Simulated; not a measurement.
## Property card for SrSnO3

These are results of DFT PBE, scalar-relativistic, plane waves, PAW, not measurements.

Plane waves to 420 eV, a k mesh through Γ of 8×8×8 on the computed 10-atom cell and Gaussian smearing (0.02 eV); no spin polarisation.

The structure is relaxed at this level of theory with its symmetry kept. Whether it is the stable form of this composition wasn't checked.

Space group I4/mcm (No. 140). a = 5.734 Å, b = 5.734 Å, c = 8.336 Å, α = 90.00°, β = 90.00°, γ = 90.00°
```csv
atom,site,symmetry,x,y,z
Sr,4b,-42m,0.0000,0.5000,0.2500
Sn,4c,4/m..,0.0000,0.0000,0.0000
O,8h,m.2m,0.8069,0.3069,0.0000
O,4a,422,0.0000,0.0000,0.2500
```

- Space group: I4/mcm (No. 140)
- Volume per atom: 92.5 bohr³
- Formation energy from the elements' standard states (uncorrected): -2.185 eV/atom
- Kohn–Sham band gap: 1.58 eV, indirect from (0.000, 0.000, 0.312) to Γ
- Löwdin character of the top 1 eV of the valence band: O 2p 96 %
- Löwdin character of the lowest 1 eV of the conduction band: Sn 5s 43 %, O 2p 30 %, O 2s 18 %
- Electron masses at the edge by Cartesian direction of the standard setting (m_e; degenerate bands sorted by energy; no spin-orbit coupling): x: 0.30; y: 0.30; z: 0.27
- Hole masses at the edge by Cartesian direction of the standard setting (m_e; degenerate bands sorted by energy; no spin-orbit coupling): x: 3.1; y: 3.1; z: 1.1
- Bulk modulus: 137 GPa
- Its pressure derivative: 4.6
- Electronic dielectric constant xx, yy, zz of the standard setting (independent particles): 4.7, 4.7, 4.7
- Bader charges (e): Sr (2 in the cell) 1.60, Sn (2 in the cell) 2.43, O (4 in the cell) -1.33, O (2 in the cell) -1.36

Cost: 12 runs of about 35 core-minutes in all, on Arm Neoverse V1 (shared hosts).